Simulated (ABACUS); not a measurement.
TmAs: single point with PBE

The system is TmAs.

```
Tm As
1.0
     0.00000    2.85550    2.85550
     2.85550    0.00000    2.85550
     2.85550    2.85550    0.00000
Tm As
1 1
Direct
  0.00515 0.00559 0.99381
  0.47859 0.50637 0.50229
```

The cell isn't the ideal one: atoms moved at random, drawn with an rms of 0.05 Å.

| Property | Result |
| --- | --- |
| Program | ABACUS 3.10.1 |
| Task | single point |
| Functional | PBE |
| Potentials or basis | PseudoDojo NC SR 0.4.1 PBE standard, lanthanides 3+ (f in core) |
| Cutoff | 1143 eV |
| Density cutoff | 4572 eV |
| Basis | plane waves |
| k mesh | 8 × 8 × 8 |
| Occupations | fermi-dirac, width 0.05 eV |
| Spin | collinear spin, ferromagnetic start |
| Starting moments | [1.0, 1.0] μB |

```yaml
Largest_force: 0.502 eV/Å
Band_gap_on_the_k_mesh: none (metal or under the smearing width)
Net_moment: 0.00 μB per cell
Absolute_moment: 0.00 μB per cell
```

Forces on the atoms (eV/Å):
```
Tm   0.140 -0.275 -0.396
As  -0.140  0.275  0.396
```

Levels at points of the mesh, in eV from the Fermi level:
Spin up:
```tsv
k point	band 10	band 11	band 12	band 13	band 14	band 15	band 16	band 17
(0.00, 0.00, 0.00)	-11.28	0.55	0.57	0.59	1.63	1.71	1.77	2.53
(0.50, 0.00, 0.00)	-9.59	-4.73	-1.99	-1.99	3.90	4.27	4.28	4.43
(0.00, 0.50, 0.00)	-9.59	-4.74	-1.98	-1.96	3.86	4.26	4.29	4.39
(0.50, 0.50, 0.00)	-10.07	-2.93	-0.80	-0.70	-0.27	3.44	3.67	5.17
(0.00, 0.00, 0.50)	-9.59	-4.74	-1.98	-1.96	3.86	4.26	4.29	4.39
(0.50, 0.00, 0.50)	-10.07	-2.93	-0.86	-0.70	-0.21	3.45	3.68	5.17
(0.00, 0.50, 0.50)	-10.07	-2.94	-0.89	-0.71	-0.17	3.45	3.68	5.17
(0.50, 0.50, 0.50)	-9.59	-4.74	-1.98	-1.97	3.87	4.26	4.29	4.41
```
Spin down:
| k point | band 11 | band 12 | band 13 | band 14 | band 15 | band 16 |
| --- | --- | --- | --- | --- | --- | --- |
| (0.00, 0.00, 0.00) | 0.55 | 0.57 | 0.59 | 1.63 | 1.71 | 1.77 |
| (0.50, 0.00, 0.00) | -4.73 | -1.99 | -1.99 | 3.90 | 4.27 | 4.28 |
| (0.00, 0.50, 0.00) | -4.74 | -1.98 | -1.96 | 3.86 | 4.26 | 4.29 |
| (0.50, 0.50, 0.00) | -2.93 | -0.80 | -0.70 | -0.27 | 3.44 | 3.67 |
| (0.00, 0.00, 0.50) | -4.74 | -1.98 | -1.96 | 3.86 | 4.26 | 4.29 |
| (0.50, 0.00, 0.50) | -2.93 | -0.86 | -0.70 | -0.21 | 3.45 | 3.68 |
| (0.00, 0.50, 0.50) | -2.94 | -0.89 | -0.71 | -0.17 | 3.45 | 3.68 |
| (0.50, 0.50, 0.50) | -4.74 | -1.98 | -1.97 | 3.87 | 4.26 | 4.29 |

Wall time 2.6 min on 4 MPI ranks on Intel(R) Xeon(R) Platinum 8488C (Sapphire Rapids), with other jobs on the host, peak memory 1.1 GiB a rank.

Caveat: the magnetic or orbital state may not be the lowest; all typed moments are zero, and the program then starts from 1 μB on every atom; spin-orbit coupling is left out, which moves the levels of the heavy elements; the 4f electrons are frozen in the core as for a trivalent ion, so they carry no moment and show no levels. The state reached can hang on the start; a lower one may exist.
